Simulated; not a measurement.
## LaPb₃ in the AuCu3-type structure

**What was measured.** A cell as deposited of cubic LaPb3 (space group Pm-3m), temperature not stated, from the Crystallography Open Database (1968), has a = 4.906 Å and 29.52 Å³/atom.

The computed numbers are results of PBE, scalar-relativistic (no spin polarisation) in a plane-wave PAW code at 420 eV, Γ-centred 8×8×8 mesh, 0.05 eV Gaussian smearing. The datasets are the program's generated set soft_2.

```cif
data_structure
_symmetry_space_group_name_H-M 'Pm-3m'
_symmetry_Int_Tables_number 221
_cell_length_a 4.9785
_cell_length_b 4.9785
_cell_length_c 4.9785
_cell_angle_alpha 90.000
_cell_angle_beta 90.000
_cell_angle_gamma 90.000
_cell_volume 123.39
loop_
_atom_site_label
_atom_site_type_symbol
_atom_site_symmetry_multiplicity
_atom_site_Wyckoff_symbol
_atom_site_fract_x
_atom_site_fract_y
_atom_site_fract_z
_atom_site_occupancy
La1 La 1 a 0.00000 0.00000 0.00000 1
Pb1 Pb 3 c 0.00000 0.50000 0.50000 1
```

The start was a prototype's sites filled with these elements; the Crystallography Open Database holds the compound in this structure.

The cell above was scaled in volume, its shape and atoms being fixed by the lattice's symmetry. Energies are counted from the cell above.

Cell and atoms are those of this level's equilibrium.

```
V (Å³/atom)  ΔE (meV/atom)  P from the stress (GPa)
     29.151          15.29                     3.04
     29.614           7.85                     2.12
     30.231           1.89                     1.00
     30.848           0.00                     0.00
     31.465           1.76                    -0.89
     32.082           6.78                    -1.69
     33.007          19.70                    -2.74
     33.933          38.17                    -3.62
```

Task: Do the energies and the pressures agree? Compare −ΔE/ΔV between neighbouring points (1 meV/Å³ = 0.1602 GPa) with the mean of their pressures.

Result: 
| interval (Å³/atom) | −ΔE/ΔV (GPa) | mean P (GPa) |
| --- | --- | --- |
| 29.15 to 29.61 | 2.6 | 2.6 |
| 29.61 to 30.23 | 1.5 | 1.6 |
| 30.23 to 30.85 | 0.5 | 0.5 |
| 30.85 to 31.46 | -0.5 | -0.4 |
| 31.46 to 32.08 | -1.3 | -1.3 |
| 32.08 to 33.01 | -2.2 | -2.2 |
| 33.01 to 33.93 | -3.2 | -3.2 |
They differ by 0.02 GPa at most.

Task: What do the two routes give for V0, B0 and B0′?

Result: A third-order Birch–Murnaghan fit of the energies: V0 = 30.85 Å³/atom, B0 = 47 GPa, B0′ = 4.6. A polynomial of P in ln V, with B = −dP/d ln V at P = 0: V0 = 30.85 Å³/atom, B0 = 47 GPa, B0′ = 4.6.

B0·V0 = 47.3 GPa × 30.85 Å³ = 9.11 eV/atom sets the scale: near the minimum ΔE ≈ ½ B0 V0 x², with x = V/V0 − 1, and a pressure of 0.5 GPa squeezes the volume by about 1 %. At the ends of the curve: x = −5.5 % predicts 13.8 meV/atom and the run gives 15.3; x = +10.0 % predicts 45.6 meV/atom and the run gives 38.2. Compression costs more and expansion less than the parabola says, since the crystal stiffens as it shrinks; B0′ measures that.

**Against experiment.** PBE gives 4.978 Å and 30.85 Å³/atom, +4.5 % in volume (+1.5 % in length) from the database's cell. PBE usually overestimates volumes by a few per cent. The static lattice also lacks zero-point motion and thermal expansion, roughly 0.9 to 2.1 % in volume at 300 K (room temperature assumed) by Grüneisen's rule, γ·3k_BT/(B0·V0) with γ of 1 to 2.5, so its own overestimate is larger than the figure. Spin–orbit coupling, left out, also moves the volume of such heavy elements' compounds.

These numbers lack spin–orbit coupling. The run is a metal.

The energies and stresses describe the same equation of state, with both routes giving 30.85 Å³/atom and 47 GPa. This supports the numerical consistency of the curve, but not the accuracy of the functional or the datasets, whose errors enter both routes alike.

The modest bulk modulus fits a metal bonded largely through diffuse Pb 6p states, probably mixed with La 5d, while the Pb 6s pair lies deeper and contributes less to cohesion. The curve is asymmetric because overlap repulsion between the ion cores and their closed shells climbs steeply on compression, whereas the bonding fades more gradually on expansion. In this structure the La–Pb and Pb–Pb nearest-neighbour distances are equal by symmetry and scale together, so the bulk modulus can't tell which contact carries the stiffness.

The minimum is one with respect to uniform volume change only, and leaves open whether the cubic lattice resists shear or atomic displacements, or whether the compound is stable against separation into other La–Pb phases.

Time and hardware: 8 of the runs behind this (PBE single point; inputs of 4 atoms) needed 1.8 to 12 s of wall time each (median 2 s), on 4 threads of Intel Xeon Platinum 8488C (Sapphire Rapids). Launch command: `dft run input.yaml --threads 4 --pin off --max-ram 7168MiB --backend cpu --events-out ev --progress --plain --runs-dir out`. The hosts were shared with other jobs. The program was a development build.
